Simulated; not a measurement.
# Au: strain energy, fitted

Au, Fm-3m, a = 4.124 Å. The program: r2SCAN, PAW, 500 eV, Γ-centred 18×18×12 mesh on 2 atoms, Gaussian smearing 0.10 eV; no spin polarisation. Series: biaxial strain in the a-b plane, c and atoms relaxed; x is the strain in per cent. The axes a, b, c are those of the computed cell (2.916, 2.916, 4.124 Å), along [1 1 0], [-1 1 0], [0 0 1] of the cell named above. y is the free energy over the unstrained cell, V0 = 17.539 Å³/atom.

| x (%) | y (meV/atom) |
| --- | --- |
| -3.0 | 8.73 |
| -2.0 | 4.23 |
| -1.0 | 1.30 |
| 0.0 | 0.00 |
| 1.0 | -0.04 |
| 2.0 | ? |

Q: Fit y = c2 x² + c3 x³ to the other rows, turn c2 into a modulus, and predict the missing energy.

A: Least squares on the rows shown. y = 0.7862 x² − 0.06879 x³. In eV per unit strain² c2 is 7.862; M is the biaxial modulus (E = M V0 ε²): 7.862 × 160.2 / (17.539) = 72 GPa. With a term in x⁴ added, the coefficient of x² becomes 0.6092, 23 % less, which shows how far this figure hangs on the form. At x = 2.0 the fit asked for gives 2.59 meV/atom. The run gave 1.25 meV/atom, so the fit is 1.34 meV/atom too high, 15 % of the span of the series, against an rms of 0.52 meV/atom on the fitted rows. The row lies outside the fitted range. With a term in x⁴ added, a fit to the same known rows predicts -3.26 meV/atom, which misses by about as much or more on the other side: the known rows don't fix the higher terms.

Spin–orbit coupling is left out, which can shift energies with elements as heavy as these.

Wall-clock times with 2 atoms in the input, where recorded: r2SCAN single point, 59 s on one thread of Intel Xeon at 2.5 GHz (Skylake/Cascade Lake); r2SCAN cell relaxation (5 runs), 3.1 to 5.8 min each on one thread of Intel Xeon Platinum 8259CL (Skylake/Cascade Lake). Each time covers all that its run computed. The hosts were shared, so the times are rough. The program was a development build.
